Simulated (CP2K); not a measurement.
# NiO2 (P-3m1) in CP2K: single point with PBEsol

Aim: the single point of NiO2 with PBEsol.

Everything below comes from runs of CP2K 2026.2. Logs are shortened: lines on timing, memory, paths and dates and some standing lists are left out, and cuts for length are marked.

### 1 The structure

Symmetry: P-3m1, No. 164, trigonal system. The conventional cell has a = 2.799 Å, b = 2.799 Å, c = 4.618 Å, α = 90.00°, β = 90.00°, γ = 120.00°. Around Ni (site symmetry -3m) lie 6 O at 1.88 Å. Around O (site symmetry 3m) lie 3 Ni at 1.88 Å.

The cell comes from a database or a generator and needn't be the stable form of this composition.

### 2 Single point, PBEsol, collinear spin, ferromagnetic start

Contents of nio2_scf.inp:

```
&GLOBAL
  PROJECT nio2_scf
  RUN_TYPE ENERGY_FORCE
  PRINT_LEVEL LOW
&END GLOBAL
&FORCE_EVAL
  METHOD QS
  STRESS_TENSOR ANALYTICAL
  &DFT
    BASIS_SET_FILE_NAME BASIS_MOLOPT_UCL
    BASIS_SET_FILE_NAME BASIS_MOLOPT_UZH
    POTENTIAL_FILE_NAME GTH_POTENTIALS
    UKS T
    MULTIPLICITY 3
    &MGRID
      CUTOFF 600
      REL_CUTOFF 60
      NGRIDS 5
    &END MGRID
    &QS
      METHOD GPW
      EPS_DEFAULT 1.0E-10
    &END QS
    &KPOINTS
      SCHEME MONKHORST-PACK 11 11 6
      GAMMA_CENTERED T
      SYMMETRY T
      SYMMETRY_BACKEND SPGLIB
    &END KPOINTS
    &SCF
      SCF_GUESS ATOMIC
      EPS_SCF 1.0E-6
      MAX_SCF 150
      ADDED_MOS 15 17
      CHOLESKY OFF
      EPS_EIGVAL 1.0E-7
      &DIAGONALIZATION ON
        ALGORITHM STANDARD
      &END DIAGONALIZATION
      &MIXING ON
        METHOD PULAY_MIXING
        ALPHA 0.4
        BETA 1.5
        NBUFFER 6
      &END MIXING
      &SMEAR ON
        METHOD FERMI_DIRAC
        ELECTRONIC_TEMPERATURE [K] 580.226
      &END SMEAR
    &END SCF
    &XC
      &XC_FUNCTIONAL
        &PBE
          PARAMETRIZATION PBESOL
        &END PBE
      &END XC_FUNCTIONAL
    &END XC
    &PRINT
      &KPOINTS ON
      &END KPOINTS
      &MULLIKEN ON
      &END MULLIKEN
      &MO ON
        ENERGIES T
        OCCUPATION_NUMBERS T
        &EACH
          QS_SCF 0
        &END EACH
        ADD_LAST NUMERIC
      &END MO
      &E_DENSITY_CUBE ON
        STRIDE 2
      &END E_DENSITY_CUBE
      &V_HARTREE_CUBE ON
        STRIDE 2
      &END V_HARTREE_CUBE
      &ELF_CUBE ON
        STRIDE 2
      &END ELF_CUBE
    &END PRINT
  &END DFT
  &SUBSYS
    &CELL
      A 2.7987818650 0.0000000000 0.0000000000
      B -1.3993909325 2.4238161948 0.0000000000
      C 0.0000000000 0.0000000000 4.6182730000
      PERIODIC XYZ
    &END CELL
    &COORD
      SCALED
      Ni  0.0000000000 0.0000000000 0.5000000000
      O   0.3333333333 0.6666666667 0.2939610000
      O   0.6666666667 0.3333333333 0.7060390000
    &END COORD
    &KIND Ni
      BASIS_SET TZVP-MOLOPT-SR-GTH-q18
      POTENTIAL GTH-PBE-q18
      MAGNETIZATION 2.5
    &END KIND
    &KIND O
      BASIS_SET TZVP-MOLOPT-PBE-GTH-q6
      POTENTIAL GTH-PBE-q6
      POTENTIAL_FILE_NAME POTENTIAL_UZH
    &END KIND
    &PRINT
      &ATOMIC_COORDINATES ON
      &END ATOMIC_COORDINATES
      &CELL ON
      &END CELL
    &END PRINT
  &END SUBSYS
  &PRINT
    &FORCES ON
    &END FORCES
    &STRESS_TENSOR ON
    &END STRESS_TENSOR
  &END PRINT
&END FORCE_EVAL
```

Potentials or basis: GTH_POTENTIALS Ni GTH-PBE-q18; POTENTIAL_UZH O GTH-PBE-q6; TZVP-MOLOPT-SR-GTH, TZVP-MOLOPT-PBE-GTH basis.

The run is started by

```sh
> OMP_NUM_THREADS=1 cp2k.psmp -i nio2_scf.inp -o nio2_scf.out
```

nio2_scf.out:

```text

 CP2K| version string:                                       CP2K version 2026.2
 CP2K| Input file name                                              nio2_scf.inp

 GLOBAL| Force Environment number                                              1
 GLOBAL| Basis set file name                                    BASIS_MOLOPT_UCL
 GLOBAL| Potential file name                                      GTH_POTENTIALS
 GLOBAL| MM Potential file name                                     MM_POTENTIAL
 GLOBAL| Coordinate file name                                      __STD_INPUT__
 GLOBAL| Method name                                                        CP2K
 GLOBAL| Project name                                                   nio2_scf
 GLOBAL| Run type                                                   ENERGY_FORCE
 GLOBAL| FFT library                                                       FFTW3
[... 6 lines left out ...]
 GLOBAL| Total number of message passing processes                             1
 GLOBAL| Number of threads for this process                                    1
 GLOBAL| CPU model name                          Intel(R) Xeon(R) Platinum 8488C

 CELL| Volume [angstrom^3]:                                            31.329130
 CELL| Vector a [angstrom]:       2.799     0.000     0.000   |a| =     2.798782
 CELL| Vector b [angstrom]:      -1.399     2.424     0.000   |b| =     2.798782
 CELL| Vector c [angstrom]:       0.000     0.000     4.618   |c| =     4.618273
 CELL| Angle (b,c), alpha [degree]:                                    90.000000
 CELL| Angle (a,c), beta  [degree]:                                    90.000000
 CELL| Angle (a,b), gamma [degree]:                                   120.000000
 CELL| Numerically orthorhombic:                                              NO
 CELL| Periodicity                                                           XYZ

 CELL_REF| Volume [angstrom^3]:                                        31.329130
 CELL_REF| Vector a [angstrom     2.799     0.000     0.000   |a| =     2.798782
 CELL_REF| Vector b [angstrom    -1.399     2.424     0.000   |b| =     2.798782
 CELL_REF| Vector c [angstrom     0.000     0.000     4.618   |c| =     4.618273
 CELL_REF| Angle (b,c), alpha [degree]:                                90.000000
 CELL_REF| Angle (a,c), beta  [degree]:                                90.000000
 CELL_REF| Angle (a,b), gamma [degree]:                               120.000000
 CELL_REF| Numerically orthorhombic:                                          NO
 CELL_REF| Periodicity                                                       XYZ
[... 9 lines left out ...]
 TOTAL NUMBERS AND MAXIMUM NUMBERS

  Total number of            - Atomic kinds:                                   2
                             - Atoms:                                          3
                             - Shell sets:                                     3
                             - Shells:                                        25
                             - Primitive Cartesian functions:                 16
                             - Cartesian basis functions:                     77
                             - Spherical basis functions:                     69

  Maximum angular momentum of- Orbital basis functions:                        3
                             - Local part of the GTH pseudopotential:          2
                             - Non-local part of the GTH pseudopotential:      3

 MODULE QUICKSTEP: ATOMIC COORDINATES IN ANGSTROM

   Atom Kind Element         X             Y             Z       Z(eff)     Mass
      1    1 Ni   28      0.000000      0.000000      2.309137  18.0000  58.6934
      2    2 O     8     -0.000000      1.615877      1.357592   6.0000  15.9994
      3    2 O     8      1.399391      0.807939      3.260681   6.0000  15.9994

 SCF PARAMETERS         Density guess:                                    ATOMIC
                        --------------------------------------------------------
                        max_scf:                                             150
                        max_scf_history:                                       0
                        max_diis:                                              4
[... 5 lines left out ...]
                        --------------------------------------------------------
                        level_shift [a.u.]:                             0.000000
                        added MOs                                        15   17
                        --------------------------------------------------------
                        Mixing method:                              PULAY_MIXING
                                                charge density mixing in g-space
                        --------------------------------------------------------
                        Smear method:                                FERMI_DIRAC
                        Electronic temperature [K]:                        580.2
                        Electronic temperature [a.u.]:                  1.84E-03
                        Accuracy threshold:                             1.00E-10
                        --------------------------------------------------------
                        No outer SCF

[... 58 lines left out ...]
 Spin 1

 Number of electrons:                                                         16
 Number of occupied orbitals:                                                 16
 Number of molecular orbitals:                                                31

 Spin 2

 Number of electrons:                                                         14
 Number of occupied orbitals:                                                 14
 Number of molecular orbitals:                                                31

 Number of orbital functions:                                                 69
 Number of independent orbital functions:                                     69

 SCF WAVEFUNCTION OPTIMIZATION

  Step     Update method      Time    Convergence         Total energy    Change
  ------------------------------------------------------------------------------
     1 NoMix/Diag. 0.40E+00    5.8     0.70399961      -201.5981953315 -2.02E+02
     2 Pulay/Diag. 0.40E+00    6.0     0.24826340      -203.3210011676 -1.72E+00
     3 Pulay/Diag. 0.40E+00    6.1     0.21539406      -198.7015338208  4.62E+00
     4 Pulay/Diag. 0.40E+00    6.1     0.10392500      -203.6001854413 -4.90E+00
     5 Pulay/Diag. 0.40E+00    6.0     0.30738108      -201.4372012523  2.16E+00
     6 Pulay/Diag. 0.40E+00    5.9     0.44091645      -201.3736528312  6.35E-02
     7 Pulay/Diag. 0.40E+00    6.0     0.09455136      -200.9358186116  4.38E-01
     8 Pulay/Diag. 0.40E+00    5.9     0.59269335      -201.1435998569 -2.08E-01
     9 Pulay/Diag. 0.40E+00    5.9     0.43175565      -202.0774319796 -9.34E-01
    10 Pulay/Diag. 0.40E+00    5.9     0.37884223      -201.6677132369  4.10E-01
    11 Pulay/Diag. 0.40E+00    6.0     0.81901425      -200.9317265537  7.36E-01
[... 13 lines left out ...]
    25 Pulay/Diag. 0.40E+00    5.8     0.00049201      -201.0177138220 -2.81E-02
    26 Pulay/Diag. 0.40E+00    5.9     0.00032772      -201.0085184570  9.20E-03
    27 Pulay/Diag. 0.40E+00    5.9     0.00021697      -201.0047808235  3.74E-03
    28 Pulay/Diag. 0.40E+00    5.9     0.00004814      -201.0050847610 -3.04E-04
    29 Pulay/Diag. 0.40E+00    5.9     0.00000722      -201.0051041845 -1.94E-05
    30 Pulay/Diag. 0.40E+00    5.8     0.00000696      -201.0048700519  2.34E-04
    31 Pulay/Diag. 0.40E+00    5.8     0.00000488      -201.0048374322  3.26E-05
    32 Pulay/Diag. 0.40E+00    5.8     0.00000368      -201.0049606182 -1.23E-04
    33 Pulay/Diag. 0.40E+00    5.8     0.00000274      -201.0048571035  1.04E-04
    34 Pulay/Diag. 0.40E+00    5.9     0.00000099      -201.0048862504 -2.91E-05

  *** SCF run converged in    34 steps ***

  Electronic density on regular grids:        -29.9999999724        0.0000000276
  Core density on regular grids:               29.9999999994       -0.0000000006
  Total charge density on r-space grids:        0.0000000270
  Total charge density g-space grids:           0.0000000270

  Overlap energy of the core charge distribution:               0.00000000000002
  Self energy of the core charge distribution:               -344.22251375799971
  Core Hamiltonian energy:                                     96.00504792129945
  Hartree energy:                                              70.67443176463158
  Exchange-correlation energy:                                -23.46185192603589
  Electronic entropic energy:                                  -0.00000025224885
  Fermi energy:                                                 0.19431809166299

  Total energy:                                              -201.00488625035248
  Total energy (extrapolated to T->0):                       -201.00488612422805

 MO| ALPHA EIGENVALUES AND OCCUPATION NUMBERS FOR K POINT 1
 MO|
 MO|  Index      Eigenvalue [a.u.]        Eigenvalue [eV]             Occupation
 MO|      1              -3.743090            -101.854648               1.000000
 MO|      2              -2.153934             -58.611529               1.000000
 MO|      3              -2.152582             -58.574732               1.000000
 MO|      4              -2.141884             -58.283617               1.000000
 MO|      5              -0.474348             -12.907674               1.000000
 MO|      6              -0.471359             -12.826333               1.000000
[... 508 lines left out ...]
 MO|     30               1.520024              41.361962               0.000000
 MO|     31               1.602696              43.611577               0.000000
 MO| Sum:                                                              15.000000
 MO| E(Fermi):            0.194318 a.u.          5.287664 eV

 [... the levels of further k-points ...]

  Integrated spin density:                                          0.0000000000
  Integrated absolute spin density:                                 0.0000000006

 The sum of alpha and beta density is written in Cube    file format to the file:

 nio2_scf-ELECTRON_DENSITY-1_0.cube

 The spin density is written in Cube    file format to the file:

 nio2_scf-SPIN_DENSITY-1_0.cube

 !-----------------------------------------------------------------------------!
                     Mulliken Population Analysis

 #  Atom  Element  Kind  Atomic population (alpha,beta) Net charge  Spin moment
       1     Ni       1         8.775224     8.775224     0.449552     0.000000
       2     O        2         3.112389     3.112389    -0.224777    -0.000000
       3     O        2         3.112387     3.112387    -0.224774    -0.000000
 # Total charge and spin       15.000000    15.000000    -0.000000     0.000000

 !-----------------------------------------------------------------------------!

               ----- ELF is computed on the real space grid -----

 ELF is written in Cube    file format to the file:

 nio2_scf-ELF_S1-1_0.cube

 ELF is written in Cube    file format to the file:

 nio2_scf-ELF_S2-1_0.cube

 ENERGY| Total FORCE_EVAL ( QS ) energy [hartree]           -201.004878901185577

 FORCES| Atomic forces [hartree/bohr]
 FORCES|   Atom     x               y               z               |f|
 FORCES|      1  5.52796617E-13 -3.72688973E-13 -9.39882638E-08   9.39882638E-08
 FORCES|      2  1.73495240E-07 -1.07772315E-07  4.55256026E-03   4.55256027E-03
 FORCES|      3 -1.73495323E-07  1.07772432E-07 -4.55246677E-03   4.55246678E-03
 FORCES| Sum     4.70083617E-13 -2.56440708E-13 -4.99418650E-10
 FORCES| Total atomic force                                       4.99418937E-10

 STRESS| Analytical stress tensor [bar]
 STRESS|                        x                   y                   z
 STRESS|      x       -3.04408181987E+04   1.43682137509E+01  -6.33112739702E-01
 STRESS|      y        1.43682137509E+01  -3.04244310932E+04   4.31509658176E-01
 STRESS|      z       -6.33112739702E-01   4.31509658176E-01  -2.78102883416E+04
 STRESS| 1/3 Trace                                            -2.95585125445E+04
 STRESS| Determinant                                          -2.57563419373E+13

 STRESS| Eigenvectors and eigenvalues of the analytical stress tensor [bar]
 STRESS|                        1                   2                   3
 STRESS| Eigenvalues  -3.04491651173E+04  -3.04160843970E+04  -2.78102881192E+04
 STRESS|      x           0.864687684939      0.502309814775     -0.000239784343
 STRESS|      y          -0.502309788529      0.864687717927      0.000163749409
 STRESS|      z           0.000289591512     -0.000021146075      0.999999957845
```

Run time: 3.7 min. Hardware: 1 thread of Intel Xeon Platinum 8488C (Sapphire Rapids), shared host; peak memory 0.49 GiB.

Results:

* Free energy: -5469.6209 eV
* Pressure: -3.0 GPa
* Largest force: 0.234 eV/Å
* Net moment: 0.00 μB per cell
* Absolute moment: 0.00 μB per cell
* Mulliken charges: Ni +0.45; O -0.22 e

Forces on the atoms (eV/Å):
```
Ni   0.000  0.000  0.000
O    0.000  0.000  0.234
O    0.000  0.000 -0.234
```

Caveat: the starting moments collapsed, and a magnetic state may lie lower; Mulliken charges move with the basis; the potentials were made for another functional, which shifts forces and pressure; the basis of atomic orbitals isn't converged, which shifts pressures, moduli and gaps.

### 3 For comparison

An earlier run on the cell as given: functional PBEsol; potentials or basis GTH_POTENTIALS Ni GTH-PBE-q18; POTENTIAL_UZH O GTH-PBE-q6; TZVP-MOLOPT-SR-GTH, TZVP-MOLOPT-PBE-GTH basis; density cutoff 8163 eV; k mesh 11 × 11 × 6; occupations fermi-dirac, width 0.05 eV; collinear spin, ferromagnetic start; starting moments [1.0, 0.0, 0.0] μB.

* Pressure: -3.0 GPa
* Largest force: 0.234 eV/Å
* Net moment: 0.00 μB per cell
* Absolute moment: 0.00 μB per cell
* Mulliken charges: Ni +0.45; O -0.22 e
* Hirshfeld charges: Ni +0.23; O -0.12 e
